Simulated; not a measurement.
Which element took the place of Ge in LaGe?

```xyz
8
Lattice="4.5625 0.0000 0.0000 2.2812 -6.8882 0.0000 0.0000 0.0000 -6.7501" Properties=species:S:1:pos:R:3 pbc="T T T"
Ge    2.2812   -1.3493   -2.9989
Ge    4.5625   -5.5390   -6.3740
Ge    4.5625   -5.5390   -3.7512
Ge    2.2812   -1.3493   -0.3761
La    2.2812   -6.2232   -1.6875
La    4.5625   -0.6650   -5.0626
La    2.2812   -3.7796   -5.0626
La    4.5625   -3.1087   -1.6875
```

Method: PBE, PAW datasets, plane waves to 420 eV, 8×8×5 Γ-centred mesh, fermi-dirac occupations of width 0.100 eV. Spin: none. Single points at fixed atoms.

Every Ge was replaced by another element on the same fractional sites, and the cell was resized from 26.52 to 24.23 Å³ an atom (8×8×5 Γ-centred mesh, fermi-dirac occupations of width 0.100 eV).

The runs give:

```tsv
quantity	LaGe	the new compound
pressure (GPa)	1.2	4.7
formation energy (eV/atom)	-0.852	-0.714
```

Mean Bader charges in e: the swapped site -1.13 → -1.12; La +1.13 → +1.12.

Q: Which of these is the best guess for the element put in?
A. Si
B. Mg
C. C
D. S

A: A. The compound is LaSi. Its Si site carries -1.12 e; Si has 4 outer electrons, a Pauling electronegativity of 1.90 and a covalent radius of 1.11 Å, against 4, 2.01 and 1.20 Å for Ge. C has 4, 2.55 and 0.76 Å; Mg has 2, 1.31 and 1.41 Å; S has 6, 2.58 and 1.05 Å. Charge, size and the count of electrons narrow the choice, and this is the element that was used.

Origins: LaGe, a database entry at a slightly scaled volume; LaSi, a known structure type with other elements put in, at an estimated volume. An invented cell need not be a known compound.

Caveats: atoms and cells are not relaxed; pressure is positive in compression; a dash marks a value that doesn't apply or isn't given.

Of two timed runs behind this (inputs of 8 atoms), the shorter took 87 s of wall time and the longer 2.3 min, on one thread (processor not recorded). The program was a development build.
